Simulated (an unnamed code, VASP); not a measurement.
# Two plane-wave programs on InAs

```xyz
2
Lattice="0.7371 3.4339 3.4339 3.4339 0.7371 3.4339 3.4339 3.4339 0.7371" Properties=species:S:1:pos:R:3 pbc="T T T"
In    0.0000    0.0000    0.0000
As    5.7036    5.7036    5.7036
```

Alike in both runs: task single point; functional r2SCAN; k mesh 10 × 10 × 10; occupations gaussian, width 0.03 eV; no spin polarisation.

```csv
,VASP,unnamed code
version,VASP 6.6.1,unnamed code
potentials or method,"VASP PAW PBE potentials, release 64 (In_d, As)","scalar-relativistic, plane waves, PAW"
plane-wave cutoff (eV),520,500
valence electrons in the cell,18,28
```

The unnamed code gave:

```
gap on the k mesh at the Fermi level (eV)       : none
pressure (GPa)                                  : 10.8
largest component of the traceless stress (GPa) : 8.15
rms of the force components (eV/Å)              : 0.789
```

What did VASP give for the same quantities?

gap on the k mesh at the Fermi level (eV): none; pressure (GPa): 10.9; largest component of the traceless stress (GPa): 8.18; rms of the force components (eV/Å): 0.792.

Atom by atom the forces differ by 0.003 eV/Å (rms over components). A gap of «none» marks a metal or a gap that the smearing closes. The functional is the same, so the differences come from potentials, cutoffs and numerics. The two sets of potentials don't hold the same shells in valence.

Caveats: the PAW data sets were made with another functional, which shifts forces and pressure a little (VASP).

Time and hardware:

|  | VASP | unnamed code |
| --- | --- | --- |
| wall time | not given | 30 s |
| run on | 1 core | 1 thread |
| processor | AMD EPYC 9R14 (Zen 4) | Intel Xeon Platinum 8259CL (Skylake/Cascade Lake) |
| launch command | `mpirun -np 1 vasp_std > vasp.out` | `dft run input.yaml --threads 1 --pin off --max-ram 2560MiB --backend cpu --events-out ev --progress --plain --runs-dir out` |

Each run was timed once on a host shared with other jobs, which can slow it. A run may also have computed things that aren't shown. The unnamed code was a development build.
